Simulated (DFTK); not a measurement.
**CsH under changes of volume**

One of the cells (32.401 Å³/atom); the others are scaled copies at fixed shape and fractional positions:

```
CELL_PARAMETERS angstrom
0.00000 3.18800 3.18800
3.18800 0.00000 3.18800
3.18800 3.18800 0.00000
ATOMIC_POSITIONS crystal
Cs 0.00000 0.00000 0.00000
H 0.50000 0.50000 0.50000
```

```yaml
Program: DFTK 0.8.2
Functional: PBEsol
Potentials_or_basis: dojo.nc.sr.pbesol.v0_4_1.standard.upf (PBEsol)
Cutoff: 980 eV
k_mesh: 7 × 7 × 7
Occupations: fermi-dirac, width 0.05 eV
Spin: no spin polarisation
```

```tsv
volume (Å³/atom)	energy over the lowest point (meV/atom)	pressure (GPa)	gap on the mesh (eV)
30.457	0.00	0.0	2.34
31.105	0.33	-0.2	2.37
31.753	1.45	-0.4	2.39
32.401	3.29	-0.5	2.41
33.049	?	?	?
33.697	8.86	-0.8	2.45
34.345	12.47	-1.0	2.46
```

**Question.** What does the run at 33.049 Å³/atom give?

**Answer.** Energy over the lowest point 5.78 meV/atom; pressure -0.7 GPa; gap on the mesh 2.43 eV.

Worked out: A Birch-Murnaghan fit of order 3 (a polynomial in V^(-2/3)) to the other rows has its minimum at 30.53 Å³/atom with B0 = V·E''(V) = 10.1 GPa and B' = 3.7. It gives 5.78 meV/atom at 33.049 Å³/atom, against the run's 5.78, and -dE/dV = -0.7 GPa, against -0.7. A straight line through the other rows of the gap, of slope 0.996 eV per unit of ln V (its deformation potential), gives 2.43 eV, against the run's 2.43.

Energies are extrapolated to zero smearing.

Caveats: spin-orbit coupling is left out, which moves the levels of the heavy elements; an odd mesh through Γ misses points on the zone boundary, where band edges often lie.

Time and hardware: 7 timed runs behind this (PBEsol single point; inputs of 2 atoms) needed 25 to 27 s of wall time each (median 25 s), on one thread of AMD EPYC 9R45 (Zen 5). Launch command: `julia --threads=1 run.jl`. The hosts were shared with other jobs.
